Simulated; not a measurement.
**LiPb: changing the dispersion correction**

The cell as given:

Symmetry: R-3m, No. 166, trigonal system. The conventional cell has a = 4.987 Å, b = 4.987 Å, c = 6.188 Å, α = 90.00°, β = 90.00°, γ = 120.00°. Pb (site symmetry -3m) is surrounded by 8 Li at 3.06 to 3.09 Å. Li (site symmetry -3m) is surrounded by 8 Pb at 3.06 to 3.09 Å.

Kept alike: task relaxation of cell and atoms; functional BLYP; k mesh 8 × 8 × 8; occupations fermi-dirac, width 0.05 eV; no spin polarisation. Program: an electronic-structure code, all-electron LAPW, scalar-relativistic. The mesh is that of the run's cell of 2 atoms. No spin-orbit coupling.

| dispersion correction | volume (Å³/atom) |
| --- | --- |
| D3(BJ) | 20.590 |
| D4 | 22.356 |
| none | 24.231 |

The relaxations keep at least the cell's symmetry (R-3m). For a metal such a mesh leaves the last digits unconverged. Relaxations stop with a little pressure left, so the last digits of a volume or edge aren't settled.

Question: What does the dispersion correction change here?

Answer: The volume runs from 20.590 (D3(BJ)) to 24.231 Å³/atom (none). Against no correction: D3(BJ) -15.0 %; D4 -7.7 %. Dispersion terms mostly attract and so lower the volume; the schemes' coefficients and damping set how far.

Wall times with 2 atoms in the input: BLYP+D4 cell relaxation, 29 s; BLYP+D3(BJ) cell relaxation, 34 s; BLYP cell relaxation, 42 s. They ran on one thread of Arm Neoverse V2. The times give a sense of scale, and aren't a controlled comparison. The hosts were shared with other jobs. The program was a development build.
